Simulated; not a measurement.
Tl₃VSe₄: rigid cleavage

Computed with an electronic-structure code, DFT PBE+D3(BJ), scalar-relativistic, plane waves, PAW. Cutoff 420 eV, Γ-centred 4×4×3 k-points, Gaussian smearing of 0.05 eV. Spin–orbit coupling is left out, which can shift energies with elements as heavy as these. No spin polarisation. Energies are free energies at this smearing, counted from the undisturbed cell; pressure is positive in compression.

Reference structure (relaxed at this level; it needn't be the usual structure):

```
V Tl Se
1.0
    -3.85732    3.85732   -3.85732
    -3.85732   -3.85732    3.85732
     0.00000    7.71463    7.71463
V Tl Se
2 6 8
Direct
  0.00000 0.00000 0.91430
  0.50000 0.50000 0.41430
  0.75000 0.25000 0.16430
  0.25000 0.75000 0.66430
  0.25000 0.75000 0.16430
  0.75000 0.25000 0.66430
  0.50000 0.50000 0.91430
  0.00000 0.00000 0.41430
  0.67138 0.67138 0.24292
  0.17138 0.17138 0.74292
  0.17138 0.17138 0.08568
  0.67138 0.67138 0.58568
  0.65724 0.00000 0.91430
  0.15724 0.50000 0.41430
  0.00000 0.65724 0.91430
  0.50000 0.15724 0.41430
```

The cut lies on the cell's a–b face, a (0 1 1) plane (indices in the standard cell, whose axes needn't be the Cartesian ones shown) of area 42.08 Å², between layers 1.87 Å apart. Vector c is lengthened by d along the normal with the atoms' Cartesian places fixed: one unrelaxed cut a cell.

```tsv
d (Å)	energy (J/m²)
0.00	0.00
0.50	0.32
1.00	0.80
2.00	1.47
3.00	1.73
6.00	1.87
```

(1) Predict the traction dE/dd (GPa) at each point.

## Answers

(1)
| d (Å) | traction dE/dd (GPa) |
| --- | --- |
| 0.00 | 0.0 |
| 0.50 | 9.6 |
| 1.00 | 9.0 |
| 2.00 | 4.3 |
| 3.00 | 1.5 |
| 6.00 | 0.1 |

Cost: 6 runs of about 18 core-minutes in all, on Arm Neoverse V2 (shared hosts).